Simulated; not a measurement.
# CrAgO2: the effect of functional

The system is CrAgO2.

```
Ag Cr O
1.0
     1.48248    0.85591    6.12859
    -1.48248    0.85591    6.12859
     0.00000   -1.71182    6.12859
Ag Cr O
1 1 2
Cartesian
  0.0000 0.0000 0.0000
  0.0000 0.0000 9.1929
  0.0000 0.0000 16.3284
  0.0000 0.0000 2.0574
```

The cell isn't the ideal one: volume scaled by 0.98.

Alike in all runs:

```yaml
Program: an electronic-structure code
Task: single point
Potentials_or_basis: all-electron LAPW, scalar-relativistic
Cutoff: 378 eV (chosen from the basis error)
Basis_error_allowed: 0.002 eV/atom
k_mesh: 10 × 10 × 10
Occupations: fermi-dirac, width 0.05 eV
Spin: collinear spin, ferromagnetic start
Starting_moments: "[0.0, 3.0, 0.0, 0.0] μB"
```

```csv
functional,gap on the mesh (eV),pressure (GPa),largest force (eV/Å)
LDA,0.34,-6.3,0.69
PBEsol,0.51,0.0,0.59
r2SCAN,?,?,?
```

Task: What does the run with functional r2SCAN give?

Result: gap on the mesh 1.47 eV; pressure 3.9 GPa; largest force 0.49 eV/Å.

Caveats: a cell with one magnetic atom can't hold antiferromagnetic order, which such compounds often take.

A k mesh can miss the band edges.

Wall-clock times with 4 atoms in the input: PBEsol single point, 52 s; LDA single point, 63 s; r2SCAN single point, 89 s. They ran on 4 threads of Intel Xeon at 2.7 GHz. The times give a sense of scale, and aren't a controlled comparison. The hosts were shared with other jobs. The program was a development build.
